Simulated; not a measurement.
The system is SrCd.

```
Cd Sr
1.0
     4.00300    0.00000    0.00000
     0.00000    4.00300    0.00000
     0.00000    0.00000    4.00300
Cd Sr
1 1
Direct
  0.00000 0.00000 0.00000
  0.50000 0.50000 0.50000
```

- Program: an electronic-structure code
- Task: single point
- Functional: PBE
- Potentials or basis: built-in PAW
- Cutoff: 420 eV (not typed: the program's choice for these potentials)
- k mesh: 7 × 7 × 7
- Occupations: fermi-dirac, width 0.05 eV
- Spin: no spin polarisation

On this cell: pressure 1.6 GPa; largest force zero by symmetry; band gap on the k mesh none (metal or under the smearing width).

The same run follows on a disturbed copy (atoms moved at random, drawn with an rms of 0.05 Å):

```
Cd Sr
1.0
     4.00300    0.00000    0.00000
     0.00000    4.00300    0.00000
     0.00000    0.00000    4.00300
Cd Sr
1 1
Direct
  0.98654 0.00129 0.01551
  0.51597 0.50054 0.49076
```

Problem. What changes?

Solution. The energy (extrapolated to zero smearing) moves by +12.1 meV/atom; pressure 1.8 GPa; largest force 0.319 eV/Å; band gap on the k mesh none (metal or under the smearing width).

Forces on the atoms (eV/Å):
```
Cd   0.243 -0.006 -0.206
Sr  -0.243  0.006  0.206
```

Stress tensor (GPa, compression positive):
```
 1.71 -0.01 -0.20
-0.01  1.83  0.01
-0.20  0.01  1.75
```

Of two timed runs behind this (PBE single point; inputs of 2 atoms), the shorter took 0.87 s of wall time and the longer 9.8 s, on 2 threads of Arm Neoverse V1. Launch command: `dft run input.yaml --threads 2 --pin off --max-ram 5120MiB --backend cpu --events-out ev --progress --plain --runs-dir out`. The hosts were shared, and the program was a development build.
